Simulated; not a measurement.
## Electrostatic potentials at the O nuclei in VO2

Cell: an entry of the Crystallography Open Database (COD), its atoms then relaxed with PBE in this cell.

```cif
data_VO2
_symmetry_space_group_name_H-M 'Pnma'
_symmetry_Int_Tables_number 62
_cell_length_a 9.3900
_cell_length_b 2.9300
_cell_length_c 4.8900
_cell_angle_alpha 90.000
_cell_angle_beta 90.000
_cell_angle_gamma 90.000
loop_
_atom_site_label
_atom_site_type_symbol
_atom_site_symmetry_multiplicity
_atom_site_Wyckoff_symbol
_atom_site_fract_x
_atom_site_fract_y
_atom_site_fract_z
V V 4 c 0.1391 0.2500 0.0768
O5 O 4 c 0.7703 0.2500 0.1440
O9 O 4 c 0.9690 0.2500 0.7987
```

One atom of each set is listed.

All values are calculated (DFT, PBE, plane waves and PAW, scalar-relativistic, collinear spin, 420 eV cutoff, Γ-centred 4×12×8 k-points, Fermi–Dirac smearing 0.05 eV), not measured. Start moments as typed (μB): 1 on each V, none on the rest.

The potential at a nucleus is that of all electrons and the other nuclei. A higher potential binds the core electrons more strongly, so differences between sites of one element are the initial-state part of core-level shifts.

(1) Rank the O sites by the potential at the nucleus, lowest first, and give each against the lowest.
A. O9: 3 V at 1.88–2.10 Å
B. O5: 3 V at 1.84–2.01 Å

Results:

(1) A (0.00 V), B (0.25 V).

At this cell the PBE pressure is -3 GPa, with principal stresses up to 7 GPa in size, so it isn't the equilibrium cell of PBE. Semilocal functionals can leave a metal where correlation in the d or f shell opens a gap in the real compound, and that would change the values at and beside V. All moments are parallel here, as the start or the cell imposes; many such compounds order antiparallel, where fields and spin densities carried over to other atoms largely cancel. The magnetic order is the one that the run reached from its start moments, not necessarily the measured one.

Run time: the run behind this (12 atoms in its input) took 3.7 min of wall time on 4 threads of Arm Neoverse V1, with a peak memory of 1.7 GiB. Launch command: `dft run input.yaml --threads 4 --pin off --max-ram 8192MiB --backend cpu --events-out ev --progress --plain --runs-dir out`. The host was shared with other jobs. The program was a development build.
